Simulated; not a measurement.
YVO4, one structure, two calculations

Cell: an entry of the Crystallography Open Database (COD) whose atoms were relaxed with PBE, the cell held.

Space group I4_1/amd:1 (No. 141); a = 7.1200, c = 6.2890 Å.

```
site  Wyckoff  site symmetry       x       y       z
   Y       4a           -4m2  0.0000  0.5000  0.2500
   V       4b           -4m2  0.0000  0.0000  0.5000
   O      16h            .m.  0.0000  0.1851  0.3259
```

One atom of each set is listed; the run and its k-mesh use a cell of 12 atoms with edges of 5.94, 5.94, 5.94 Å.

First run. The numbers come from a DFT calculation (PBE, plane waves and PAW, scalar-relativistic, 420 eV cutoff, Γ-centred 5×5×5 k-points, Fermi–Dirac smearing 0.02 eV).

```
site  V_zz (10²¹ V/m²)     η
   Y              4.75  0.00
   V             -3.84  0.00
   O              1.78  0.99
```

Second run. The same atoms and settings, except that the functional is r2SCAN and the cutoff is 500 eV.

Q: What does the second run give?

A: 

```json
{"site": "Y", "V_zz": "4.72", "η": "0.00", "change of V_zz": "-0.03"}
{"site": "V", "V_zz": "-3.95", "η": "0.00", "change of V_zz": "-0.11"}
{"site": "O", "V_zz": "2.02", "η": "0.72", "change of V_zz": "+0.24"}
```

The largest change of V_zz is on O, from 1.78 to 2.02. In per cent, |V_zz| changes by -1 on Y, +3 on V, +14 on O (all sites that start above 0.5). Where |V_zz| stays above 0.1, η moves most on O, from 0.99 to 0.72.

Without spin–orbit coupling (the program notes it for Y) the gradients can shift by some per cent, and by up to a factor of two, as the program warns.
For the second run: The largest force is 0.3 eV/Å, so the atoms aren't at the calculated equilibrium and relaxing them would move these values.

Of two timed runs behind this (inputs of 12 atoms), the shorter needed 34 s of wall time and the longer 36 s, on one thread of Arm Neoverse V1. Launch command: `dft run input.yaml --threads 1 --pin off --max-ram 2560MiB --backend cpu --events-out ev --progress --plain --runs-dir out`. The hosts were shared, and the program was a development build.
